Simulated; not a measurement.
Runs of the program on Bi. Symmetry: Im-3m, No. 229, cubic system. The conventional cell has a = 3.963 Å, b = 3.963 Å, c = 3.963 Å, α = 90.00°, β = 90.00°, γ = 90.00°. Around Bi (site symmetry m-3m) lie 8 Bi at 3.43 Å. This isn't the form of Bi at room conditions, which is rhombohedral.

```csv
level,cell,target pressure (GPa),gap on the mesh (eV),pressure (GPa),relaxed volume (Å³/atom)
PBEsol+D4,relaxed,-,none,0.0,(a)
PBEsol,relaxed,-,none,0.0,30.05
PBEsol,relaxed to 2 GPa,2,none,2.0,-
PBEsol,relaxed to 30 GPa,30,none,30.0,-
PBEsol+D3(BJ),relaxed,-,none,0.0,28.52
PBEsol,relaxed to 5 GPa,5,none,5.0,-
PBEsol,relaxed to 20 GPa,20,none,20.0,-
PBEsol,relaxed,0,none,0.0,30.05
```

Alike in all rows: task relaxation of cell and atoms; potentials or basis built-in PAW; no spin polarisation; k mesh 9 × 9 × 9; cutoff (eV) 420; smearing fermi-dirac 0.05 eV.

Task: Fill in the values left out.

Result: (a) 29.17.

Caveats: the plane-wave basis is chosen anew once the cell has moved, so the energies of steps on either side of that aren't comparable; spin-orbit coupling is left out, which moves the levels of the heavy elements; the PAW data sets come from PBE, with cores solved anew for the run's functional, which leaves a small shift of forces and pressure; pairwise dispersion overbinds metals, which lowers pressure and volume (some runs); the volume moved by over 15 % (some runs).

A k mesh can miss the band edges, and the runs leave out spin-orbit coupling on Bi.

A gap of «none» marks a metal or a gap under the smearing width.

Wall time of the runs: PBEsol cell relaxation (6 runs), 2.4 to 3.7 s each; PBEsol+D3(BJ) cell relaxation, 2.9 s; PBEsol+D4 cell relaxation, 3 s. They ran on 2 threads of Arm Neoverse V1. Launch command: `dft run input.yaml --threads 2 --pin off --max-ram 5632MiB --backend cpu --events-out ev --progress --plain --runs-dir out`. The times give a sense of scale, and aren't a controlled comparison. The hosts were shared, and the program was a development build.
